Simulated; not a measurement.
# TiTe2: a single-point run

Aim: a sound single-point run of TiTe2. The structure is shown as the input types it.

Program: an electronic-structure code. Level of theory: density functional or hybrid calculation with the settings of its input, plane waves (as first typed). These are calculated values, not measurements.

4 further runs of the same task are left out: 1 for a known fault of the program, 3 that didn't finish.

### Step 1. The system as given

Symmetry: P-3m1, No. 164, trigonal system. Conventional cell: a = 3.790 Å, b = 3.790 Å, c = 6.556 Å, α = 90.00°, β = 90.00°, γ = 120.00°. Ti (site symmetry -3m) has 6 Te at 2.77 Å as nearest neighbours. Around Te (site symmetry 3m) lie 3 Ti at 2.77 Å.

Structure file:

```cif
data_structure
_symmetry_space_group_name_H-M 'P-3m1'
_symmetry_Int_Tables_number 164
_cell_length_a 3.7904
_cell_length_b 3.7904
_cell_length_c 6.5559
_cell_angle_alpha 90.000
_cell_angle_beta 90.000
_cell_angle_gamma 120.000
_cell_volume 81.57
loop_
_atom_site_label
_atom_site_type_symbol
_atom_site_symmetry_multiplicity
_atom_site_Wyckoff_symbol
_atom_site_fract_x
_atom_site_fract_y
_atom_site_fract_z
_atom_site_occupancy
Ti1 Ti 1 a 0.00000 0.00000 0.00000 1
Te1 Te 2 d 0.66667 0.33333 0.25780 1
```

### Step 2. Input and run

The input, input.yaml:

```yaml
crystal:
  lattice:
    - [3.7903815437, 0.0, 0.0]
    - [-1.8951907719, 3.2825667069, 0.0]
    - [0.0, 0.0, 6.5558879831]
  atoms:
    - { symbol: Ti, position: [0.0, 0.0, 0.0] }
    - { symbol: Te, position: [0.6666666667, 0.3333333333, 0.2577957668] }
    - { symbol: Te, position: [0.3333333333, 0.6666666667, 0.7422042332] }
kpoints:
  mp_grid: { grid: [6, 6, 2] }
hamiltonian:
  xc: hse06
scf:
  occupations: { method: fermi_dirac, width: 0.02 }
  n_extra_bands: 4
  max_iter: 89
output:
  forces: true
  stress: true
  eigenvalues: true
basis:
  ecutwfc: 160
```

Started as:

```console
$ dft run input.yaml --threads 4 --pin off --max-ram 3686MiB --backend cpu --events-out ev --progress --plain --runs-dir out
```

What happens when this is run?

The program finished normally, with warnings (cutoff below recommended, filled band counts differ across k points, stress exchange threshold loose). Its log warns: «basis.ecutwfc = 160 eV is below the records' recommended 420 eV ...»

Look at the input: basis.ecutwfc is 160. The basis cutoff is far too low: the plane waves can't represent the orbitals near the cores. The potentials' recommended cutoff is 420 eV.

The test: delete basis.ecutwfc (the default then holds).

Of two timed runs behind this (inputs of 3 atoms), the shorter needed 13 s of wall time and the longer 33 s, on 4 threads of Arm Neoverse N1. Among them: HSE06 single point, 33 s. The hosts were shared with other jobs. The program was a development build.
